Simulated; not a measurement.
**Bi: the effect of target pressure**

The system is Bi.

```
Bi
1.0
    -1.98143    1.98143    1.98143
     1.98143   -1.98143    1.98143
     1.98143    1.98143   -1.98143
Bi
1
Cartesian
  0.0000 0.0000 0.0000
```

This isn't the form of Bi at room conditions, which is rhombohedral.

Alike in all runs:

| Item | Value |
| --- | --- |
| Program | unnamed code |
| Task | relaxation of cell and atoms |
| Functional | PBEsol |
| Potentials or basis | all-electron LAPW, scalar-relativistic |
| Basis error allowed | 0.001 eV/atom |
| k mesh | 9 × 9 × 9 |
| Occupations | fermi-dirac, width 0.05 eV |
| Spin | no spin polarisation |

Each run relaxes the cell or the atoms first.

| target pressure | relaxed volume (Å³/atom) |
| --- | --- |
| 0 GPa | 30.07 |
| 5 GPa | 27.94 |
| 10 GPa | 26.42 |
| 20 GPa | 24.35 |
| 30 GPa | ? |

Q: What does the run with target pressure 30 GPa give?

A: Relaxed volume 22.94 Å³/atom.

Worked out: In Murnaghan's law V^(-B') rises as a straight line in P. The other rows fit best with B' = 4.4, V0 = 30.07 Å³/atom and B0 = 57 GPa, which gives 22.93 Å³/atom at 30 GPa, against the run's 22.94.

Caveats: the volume moved by over 15 % (some runs).

Runs at the PBE level aren't shown here.

Timing: 5 timed runs behind this (PBEsol cell relaxation) took 11 to 14 s of wall time each (median 13 s), on one thread of Arm Neoverse V1. Launch command: `dft run input.yaml --threads 1 --pin off --max-ram 3072MiB --backend cpu --events-out ev --progress --plain --runs-dir out`. The hosts were shared, so the times are rough. The program was a development build.
